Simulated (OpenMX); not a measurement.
# SnS2 (Berndtite-2T) under changes of volume

One of the cells (22.432 Å³/atom); the others are scaled copies at fixed shape and fractional positions:

```
CELL_PARAMETERS angstrom
3.63900 0.00000 0.00000
-1.81950 3.15147 0.00000
0.00000 0.00000 5.86800
ATOMIC_POSITIONS crystal
Sn 0.00000 0.00000 0.00000
S 0.66667 0.33333 0.75000
S 0.33333 0.66667 0.25000
```

```yaml
Program: OpenMX 3.8.5
Functional: PBE
Potentials_or_basis: OpenMX 2013 PBE set, Sn7.0-s3p2d1, S7.0-s2p2d1, fixed grid of 42 × 42 × 80 points
k_mesh: 9 × 9 × 5
Occupations: fermi-dirac, width 0.05 eV
Spin: no spin polarisation
```

| volume (Å³/atom) | energy over the lowest point (meV/atom) | gap on the mesh (eV) | largest force (eV/Å) |
| --- | --- | --- | --- |
| 21.086 | ? | ? | ? |
| 21.535 | 82.77 | 1.64 | 1.194 |
| 21.983 | 54.64 | 1.60 | 0.928 |
| 22.432 | 32.90 | 1.55 | 0.683 |
| 22.880 | 16.95 | 1.51 | 0.458 |
| 23.329 | 6.16 | 1.46 | 0.252 |
| 23.778 | 0.00 | 1.41 | 0.063 |

**Question.** What does the run at 21.086 Å³/atom give?

**Answer.** Energy over the lowest point 118.07 meV/atom; gap on the mesh 1.68 eV; largest force 1.483 eV/Å.

Worked out: A Birch-Murnaghan fit of order 3 (a polynomial in V^(-2/3)) to the other rows has its minimum at 24.23 Å³/atom, just outside them, with B0 = V·E''(V) = 72 GPa and B' = 4.8 at fixed shape and positions, which overstates the stiffness. It gives 118.16 meV/atom at 21.086 Å³/atom, against the run's 118.07. A straight line through the other rows of the gap, of slope -2.32 eV per unit of ln V, extrapolates to 1.69 eV, against the run's 1.68.

Energies are extrapolated to zero smearing.

Caveats: the basis has few d functions beyond the semicore shells, which can make volumes several per cent too large; spin-orbit coupling is left out, which moves the levels of the heavy elements; an odd mesh through Γ misses points on the zone boundary, where band edges often lie; this functional lacks dispersion, which binds the layers, so the pressure and a relaxed spacing across them are unreliable; the basis of atomic orbitals isn't converged, which shifts pressures, moduli and gaps; forces of over 1 eV/Å show positions far from the minimum, so gaps and moduli don't describe the material at rest (some runs).

Cost: 7 timed runs behind this (PBE single point; inputs of 3 atoms) needed 53 to 59 s of wall time each (median 57 s), on one thread of Arm Neoverse V2. Launch command: `openmx SnS2.dat -nt 1 > SnS2.std`. The hosts were shared with other jobs.
